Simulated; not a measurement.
Input of a run:

Contents of input.yaml:

```yaml
crystal:
  lattice:
    - [2.9018247943, 0.0, 0.0]
    - [0.0, 2.9018247943, 0.0]
    - [0.0, 0.0, 3.8251145586]
  atoms:
    - { symbol: Ir, position: [0.0, 0.0, 0.0], spin: -6.0 }
    - { symbol: V, position: [0.5, 0.5, 0.5], spin: 10.0 }
hamiltonian:
  xc: pbesol
  pseudopotentials: { kind: paw }
  dispersion: d3bj
  hubbard:
    sites: [{ species: Ir, l: d, u_eff: 8.0 }, { species: V, l: d, u_eff: 5.0 }]
magnetization:
  spin_polarized: true
  initial_magnetization: 4.0
  spin_locking: { lock_magnetization: hard }
kpoints:
  mp_grid: { grid: [10, 10, 7] }
scf:
  occupations: { method: methfessel_paxton, width: 0.2 }
  n_extra_bands: 6
output:
  forces: true
  stress: true
  eigenvalues: true
  dos: { projected: false, de: 0.05, nscf_kmesh: { grid: [15, 15, 11] } }
```

Potentials or basis: built-in PAW.

The run is started by

```bash
$ dft run input.yaml --threads 2 --pin off --max-ram 5632MiB --backend cpu --events-out ev --progress --plain --runs-dir out
```

**Question.** Predict the pressure.

**Answer.** 8.9 GPa.

Stress tensor (GPa, compression positive):
```
8.72 0.00 0.00
0.00 8.72 0.00
0.00 0.00 9.14
```

Caveat: the magnetic or orbital state may not be the lowest; the total moment is fixed, so each spin has its own Fermi level; the PAW data sets come from PBE, with cores solved anew for the run's functional, which leaves a small shift of forces and pressure; the U is typed as a test and isn't derived for this compound; the starting moments weren't kept; the thresholds are loose for stress. The state reached can hang on the start; a lower one may exist.

Time and hardware: the run behind this (2 atoms in its input) took 4.7 min of wall time on 2 threads of Arm Neoverse V2, with a peak memory of 1.6 GiB. The host was shared, so the time is rough. The program was a development build.
